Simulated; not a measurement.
# VRu (P4/mmm): reference runs

Reference runs on VRu: the cell as given and a disturbed copy.

Program: an electronic-structure code. These are calculated values, not measurements. Logs are shortened: lines on timing, memory, paths and dates and some standing lists are left out, and cuts for length are marked.

### 1 The crystal as given

Symmetry: P4/mmm, No. 123, tetragonal system. The conventional cell has a = 2.944 Å, b = 2.944 Å, c = 3.126 Å, α = 90.00°, β = 90.00°, γ = 90.00°. Around Ru (site symmetry 4/mmm) lie 8 V at 2.60 Å and 4 Ru at 2.94 Å. Around V (site symmetry 4/mmm) lie 8 Ru at 2.60 Å and 4 V at 2.94 Å.

### 2 Single point, PBE, collinear spin, ferromagnetic start

The input, input.yaml:

```yaml
crystal:
  lattice:
    - [2.944, 0.0, 0.0]
    - [0.0, 2.944, 0.0]
    - [0.0, 0.0, 3.126]
  atoms:
    - { symbol: Ru, position: [0.0, 0.0, 0.0], spin: 1.0 }
    - { symbol: V, position: [0.5, 0.5, 0.5], spin: 2.0 }
kpoints:
  mp_grid: { grid: [9, 9, 9] }
scf:
  occupations: { method: fermi_dirac, width: 0.05 }
hamiltonian:
  xc: pbe
  pseudopotentials: { kind: all_electron, lapw: { basis_error: 0.001 } }
magnetization:
  spin_polarized: true
output:
  forces: true
  stress: true
  eigenvalues: true
  populations: true
```

Potentials or basis: all-electron LAPW, scalar-relativistic.

Started as:

```sh
> dft run input.yaml --threads 2 --pin off --max-ram 6144MiB --backend cpu --events-out ev --progress --plain --runs-dir out
```

Output:

```text
Warning: RAYON_NUM_THREADS=2 ignored (pool sized by the plan → 2); use --threads N
Ru: projections on atomic orbitals take those of the free atom 1s2 2s2 2p6 3s2 3p6 3d10 4s2 4p6 4d7 5s1, of charge +0.00 (hamiltonian.pseudopotentials.projection_atoms)
V: projections on atomic orbitals take those of the free atom 1s2 2s2 2p6 3s2 3p6 3d3 4s2, of charge +0.00 (hamiltonian.pseudopotentials.projection_atoms)
LAPW: plane waves up to 8.531 Å⁻¹, error target 1.0e-3 eV per atom; small_component_spin mean_spin; V in spheres of 1.270 Å, 13 of its electrons in bands, Dirac shells []; Ru in spheres of 1.333 Å, 26 of its electrons in bands, Dirac shells [] (how accurate: hamiltonian.pseudopotentials.lapw.basis_error, Limitations)
Engine: dft, x86_64-unknown-linux-gnu
Pseudopotentials: kind: all_electron
Pseudopotential: Ru, LAPW, valence charge 26, lapw/all_electron/scalar/gaussian/Ru, Koelling and Harmon's equation, gaussian nucleus
Pseudopotential: V, LAPW, valence charge 13, lapw/all_electron/scalar/gaussian/V, Koelling and Harmon's equation, gaussian nucleus
Functional definition: PBE
  parameter kappa = 0.804
  parameter beta = 0.06672455060314922
  exchange = pbe_x(kappa = kappa, mu = beta*pi^2/3)
  correlation = pbe_c(beta = beta)
Crystal: 2 atoms, lattice volume = 27.093 Å³
Basis set: ecut = 277.27364812929403 eV, 261 PW (Γ), exchange–correlation at level 2
Bands: 26, of which v1, the nominal top of the filled ones, is band 20 counted from 1 (19 counted from 0)
Symmetry: 16 space group operations
Space group: P4/mmm (ITA 123), of the structure as read, at distance tolerance 3.0e-5 Å
Magnetic group: BNS 123.339 (UNI 999), of the structure as read, at distance tolerance 3.0e-5 Å
k-points: 75 of 729
Non-local potential: Ru, projectors of the file, none
Non-local potential: V, projectors of the file, none
Initial density: superposition of atomic densities (chi_scale 0.1, normalization cell)
Starting moments: Σ|m| = 3 μB on 2 of 2 sites
Initial wavefunctions: plane waves of lowest kinetic energy (no species holds an atomic orbital)
Functional: x = pbe(κ = 0.804, μ = 0.2195149727645171), c = pbe(β = 0.06672455060314922)
iter 1 solved again at ethr=9.41e-4 eV; its pass at ethr=1.00e-1 eV (dr2=3.67e-1 eV) is discarded
SCF iter   1: F=—  HF=-149127.137671 eV  |F-HF|=—  |Δ(HF+E_count)|=         —  Δρ=5.47e-2 (↑5.47e-2 ↓4.37e-2)  dr2=3.68e-1  dr2_m=5.02e-1  M=0.818 μB ∫|m|=0.858 μB  β_m=0.30  ethr=9.41e-4  ⟨swp⟩=2.3  Hψ=26438  notcnv=0
Mixer restart at iter 1: flushing history
preconditioner: auto → none  [metal: Δε(μ)=0.011 eV  Ē_g=6.824 eV  σ=0.050 eV  W_gap=0.06  n_scr=6 (ndim 8)  ℏωp=25.7 eV  f_vac=0.000  D(μ)=2.68/eV (n_scr^D=28)  sad-step TF]
SCF iter   2: F=—  HF=-149127.378628 eV  |F-HF|=—  |Δ(HF+E_count)|=   2.41e-1  Δρ=3.72e-2 (↑3.72e-2 ↓3.03e-2)  dr2=9.16e-2  dr2_m=2.54e-1  M=0.793 μB ∫|m|=0.837 μB  β_m=0.55  ethr=9.41e-4  ⟨swp⟩=2.5  Hψ=12324  notcnv=0
SCF iter   3: F=—  HF=-149127.686762 eV  |F-HF|=—  |Δ(HF+E_count)|=   3.08e-1  Δρ=1.50e-2 (↑1.50e-2 ↓1.50e-2)  dr2=2.71e-1  dr2_m=1.78e-2  M=0.647 μB ∫|m|=0.746 μB  β_m=0.50  ethr=2.35e-4  ⟨swp⟩=2.9  Hψ=12515  notcnv=0
SCF iter   4: F=—  HF=-149127.726120 eV  |F-HF|=—  |Δ(HF+E_count)|=   3.94e-2  Δρ=7.63e-3 (↑7.63e-3 ↓2.98e-3)  dr2=1.47e-2  dr2_m=5.53e-3  M=0.569 μB ∫|m|=0.627 μB  β_m=0.45  ethr=2.35e-4  ⟨swp⟩=2.7  Hψ=11578  notcnv=0
iter 5 solved again at ethr=1.86e-6 eV; its pass at ethr=3.78e-5 eV (dr2=7.24e-4 eV) is discarded
SCF iter   5: F=—  HF=-149127.720328 eV  |F-HF|=—  |Δ(HF+E_count)|=         —  Δρ=2.45e-3 (↑2.45e-3 ↓2.42e-3)  dr2=7.22e-4  dr2_m=1.30e-3  M=0.539 μB ∫|m|=0.605 μB  β_m=0.72  ethr=1.86e-6  ⟨swp⟩=2.0  Hψ=19393  notcnv=0
the basis was enlarged: its passes take 1.8 MiB over the memory plan, 2 of 2 planned eigensolver slots
SCF iter   6: F=—  HF=-149127.720185 eV  |F-HF|=—  |Δ(HF+E_count)|=   1.42e-4  Δρ=8.93e-4 (↑8.93e-4 ↓3.34e-4)  dr2=2.38e-4  dr2_m=7.82e-5  M=0.469 μB ∫|m|=0.519 μB  β_m=0.86  ethr=1.85e-6  ⟨swp⟩=2.9  Hψ=11731  notcnv=0
SCF iter   7: F=—  HF=-149127.720280 eV  |F-HF|=—  |Δ(HF+E_count)|=   9.46e-5  Δρ=2.44e-4 (↑1.40e-4 ↓2.44e-4)  dr2=1.31e-5  dr2_m=7.91e-6  M=0.459 μB ∫|m|=0.502 μB  β_m=0.91  ethr=6.10e-7  ⟨swp⟩=2.4  Hψ=11397  notcnv=0
SCF iter   8: F=—  HF=-149127.720288 eV  |F-HF|=—  |Δ(HF+E_count)|=   7.75e-6  Δρ=1.44e-4 (↑1.08e-4 ↓1.44e-4)  dr2=3.80e-6  dr2_m=3.61e-6  M=0.449 μB ∫|m|=0.489 μB  β_m=0.87  ethr=3.36e-8  ⟨swp⟩=3.0  Hψ=11962  notcnv=0
SCF iter   9: F=—  HF=-149127.720289 eV  |F-HF|=—  |Δ(HF+E_count)|=   1.10e-6  Δρ=7.43e-5 (↑7.34e-5 ↓7.43e-5)  dr2=1.03e-7  dr2_m=1.34e-6  M=0.442 μB ∫|m|=0.481 μB  β_m=0.93  ethr=9.75e-9  ⟨swp⟩=3.0  Hψ=11963  notcnv=0
SCF iter  10: F=—  HF=-149127.720291 eV  |F-HF|=—  |Δ(HF+E_count)|=   2.24e-6  Δρ=3.02e-5 (↑3.02e-5 ↓2.61e-5)  dr2=1.41e-7  dr2_m=1.78e-7  M=0.433 μB ∫|m|=0.471 μB  β_m=0.96  ethr=2.64e-10  ⟨swp⟩=3.0  Hψ=13030  notcnv=0
SCF iter  11: F=—  HF=-149127.720291 eV  |F-HF|=—  |Δ(HF+E_count)|=   2.20e-7  Δρ=7.93e-6 (↑3.65e-6 ↓7.93e-6)  dr2=2.68e-8  dr2_m=5.57e-9  M=0.428 μB ∫|m|=0.465 μB  β_m=0.98  ethr=2.64e-10  ⟨swp⟩=3.0  Hψ=12840  notcnv=0
SCF iter  12: F=—  HF=-149127.720291 eV  |F-HF|=—  |Δ(HF+E_count)|=   4.03e-8  Δρ=2.74e-6 (↑2.38e-6 ↓2.74e-6)  dr2=2.79e-10  dr2_m=1.59e-9  M=0.428 μB ∫|m|=0.465 μB  β_m=0.99  ethr=6.86e-11  ⟨swp⟩=2.5  Hψ=11659  notcnv=0
SCF iter  13: F=—  HF=-149127.720291 eV  |F-HF|=—  |Δ(HF+E_count)|=   2.07e-9  Δρ=5.89e-7 (↑3.32e-7 ↓5.89e-7)  dr2=8.96e-11  dr2_m=4.32e-11  M=0.428 μB ∫|m|=0.465 μB  β_m=0.93  ethr=4.74e-12 (applied; sched 1.00e-12)  ⟨swp⟩=3.0  Hψ=12426  notcnv=0
SCF iter  14: F=-149127.720291 eV  HF=-149127.720291 eV  |F-HF|=1.46e-10  |Δ(HF+E_count)|=  3.20e-10  Δρ=1.32e-7 (↑1.32e-7 ↓8.98e-8)  dr2=1.84e-11  dr2_m=6.51e-13  M=0.428 μB ∫|m|=0.465 μB  ethr=4.24e-12 (applied; sched 1.00e-12)  ⟨swp⟩=2.0  Hψ=11320  notcnv=0
SCF 1 converged in 14 iterations: F = -149127.720291 eV  dr2 = 1.84e-11
SCF converged after 14 iterations
Magnetization: 0.4283 μB (19.7142 up, 19.2858 down)
Absolute magnetization: 0.4654 μB (∫|ρ↑−ρ↓|)
Spin contamination: 0.0074 ħ² per cell (⟨S²⟩ above its minimum at these occupations)
Per-site moments (μB) at R_I (Å): [(0.013079955454188052, 1.3332827211394664), (0.3884873821451631, 1.2698954898256336)]
Free energy (F): -149127.720291 eV
Harris-Foulkes:  -149127.720291 eV  (|F-HF|=1.46e-10)
Internal energy: -149127.691847 eV  (E = F + TS)
E sigma→0 (E₀):  -149127.706069 eV
Entropy (-TS):   -0.028444 eV (-14.222 meV/atom)
Fermi energy:    22.001389 eV
--- Per-component energies (eV) ---
  E_band       = -2649.013194
  E_kinetic    = 154319.507885
  E_xc         = -4877.911660
  E_electrostatic = -298569.288071  (all electrons and nuclei)
  E_smearing   = -0.028444  (= −TS)
  E_closure    = 0.000000  (closes the sum)
  E_atoms      = -149109.627462  (free atoms, spherical and without spin; not in F)
  Σ components = -149127.720291   (vs F -149127.720291, Δ=0.00e0)
  Basis errors (estimates in eV, not in F): energy 2.6e-4 per atom: plane waves 2.1e-4 (1.1e-4 summed), levels above the bands 7.7e-87, relativity 3.7e-8, radial functions 4.3e-5, core shells 1.1e-6; eigenvalues (radial functions only) 2.0e-6; not estimated: angular momenta, meshes, grids; target (lapw.basis_error) 1.0e-3; muffin-tin radii V 1.270 Å, Ru 1.333 Å
--- Forces (eV/Å), atoms counted from 1 ---
  atom   1  Ru     0.00000000     0.00000000     0.00000000
  atom   2  V     -0.00000000    -0.00000000     0.00000000
  max |Σ_I F_I| component: 3.25e-30 eV/Å
--- Stress (GPa, compression-positive) ---
        2.530421      -0.000000       0.000000
       -0.000000       2.530421      -0.000000
        0.000000      -0.000000      -1.768123
  P = ⅓ Tr σ = 1.0976 GPa (10.976 kbar)
--- Band table (eV; the first three rows and the last of 150) ---
  k-point 0 ↑: bands = ["-247.9800", "-247.9535", "-247.9279", "-247.9279", "-247.9091", "-51.1425", "-42.9879", "-21.1507", "-21.0338", "-21.0338", "-16.7435", "-16.6969", "-16.6969", "14.0517", "16.3340", "16.4593", "19.7790", "19.7790", "20.3226", "22.2711", "22.8611", "24.0575", "24.1602", "24.1602", "29.9774", "31.8533"]
  k-point 1 ↑: bands = ["-247.9800", "-247.9535", "-247.9279", "-247.9279", "-247.9091", "-51.1412", "-42.9875", "-21.1617", "-21.0306", "-21.0306", "-16.7608", "-16.6994", "-16.6994", "14.2931", "16.4974", "16.5743", "19.7866", "19.7866", "20.4053", "22.0600", "22.8889", "23.8088", "23.8088", "23.9373", "29.1111", "32.4750"]
  k-point 2 ↑: bands = ["-247.9800", "-247.9535", "-247.9279", "-247.9279", "-247.9091", "-51.1381", "-42.9864", "-21.1895", "-21.0223", "-21.0223", "-16.8043", "-16.7057", "-16.7057", "14.9694", "16.9062", "16.9344", "19.8243", "19.8243", "20.6428", "21.4912", "22.9510", "23.0346", "23.0346", "23.6061", "27.2509", "34.0447"]
  k-point 74 ↓: bands = ["-247.9700", "-247.9433", "-247.9315", "-247.9315", "-247.9128", "-51.0888", "-42.5579", "-21.2049", "-21.2023", "-21.1919", "-16.5068", "-16.5035", "-16.4614", "17.6818", "17.9167", "17.9822", "19.7625", "20.0823", "20.1002", "22.2308", "22.6690", "23.5967", "23.8892", "29.9663", "31.1732", "31.2127"]
--- Löwdin populations: 2 sites ---
  site symbol       q [e]    m [muB]
     0     Ru     44.1375    -0.0083
     1      V     22.6312     0.4322
  spilling = 0.003453 (of n_electrons = 67.000000)
```

Wall time 70 s (2 threads of Intel Xeon at 2.50GHz (Skylake/Cascade Lake), shared host); peak memory 0.6 GiB.

Results:

* Free energy: -149127.7203 eV
* Pressure: 1.1 GPa
* Band gap on the k mesh: none (metal or under the smearing width)
* Net moment: 0.43 μB per cell
* Absolute moment: 0.47 μB per cell
* Site moments: Ru +0.01; V +0.39 μB

Levels at points of the mesh, in eV from the Fermi level:
Spin up:
```tsv
k point	band 18	band 19	band 20	band 21	band 22	band 23
(0.00, 0.00, 0.00)	-2.22	-1.68	0.27	0.86	2.06	2.16
```
Spin down:
| k point | band 16 | band 17 | band 18 | band 19 | band 20 | band 21 | band 22 | band 23 |
| --- | --- | --- | --- | --- | --- | --- | --- | --- |
| (0.00, 0.00, 0.00) | -5.45 | -2.10 | -2.10 | -1.59 | 0.51 | 1.06 | 2.30 | 2.46 |

### 3 Single point, PBE, collinear spin, ferromagnetic start (atoms moved at random, drawn with an rms of 0.05 Å)

Changes to input.yaml since step 2:

```diff
@@ -6,4 +6,4 @@
   atoms:
-    - { symbol: Ru, position: [0.0, 0.0, 0.0], spin: 1.0 }
-    - { symbol: V, position: [0.5, 0.5, 0.5], spin: 2.0 }
+    - { symbol: Ru, position: [0.010961, -0.001816, -0.001745], spin: 1.0 }
+    - { symbol: V, position: [0.493079, 0.465257, 0.506946], spin: 2.0 }
 kpoints:
```

Potentials or basis: all-electron LAPW, scalar-relativistic.

Started as:

```sh
> dft run input.yaml --threads 2 --pin off --max-ram 6144MiB --backend cpu --events-out ev --progress --plain --runs-dir out
```

Run time: 6.6 min. Hardware: 2 threads of Intel Xeon at 2.50GHz (Skylake/Cascade Lake), shared host; peak memory 1.5 GiB.

The run converged. Its results:

```yaml
Free_energy: -149127.7073 eV
Pressure: 1.9 GPa
Largest_force: 0.259 eV/Å
Band_gap_on_the_k_mesh: none (metal or under the smearing width)
Net_moment: 0.39 μB per cell
Absolute_moment: 0.42 μB per cell
Site_moments: Ru +0.01; V +0.35 μB
```

Forces in eV/Å, atoms in the order of the input:
```
Ru  -0.129 -0.221  0.042
V    0.129  0.221 -0.042
```

Stress tensor (GPa, compression positive):
```
 3.85  0.33 -0.07
 0.33  3.28 -0.12
-0.07 -0.12 -1.57
```

Levels at points of the mesh, in eV from the Fermi level:
Spin up:
```
           k point  band 21  band 22  band 23  band 24  band 25  band 26
(0.00, 0.00, 0.00)    -2.17    -1.64     0.25     0.88     2.03     2.13
```
Spin down:
| k point | band 20 | band 21 | band 22 | band 23 | band 24 | band 25 |
| --- | --- | --- | --- | --- | --- | --- |
| (0.00, 0.00, 0.00) | -2.15 | -2.07 | -1.56 | 0.46 | 1.07 | 2.28 |
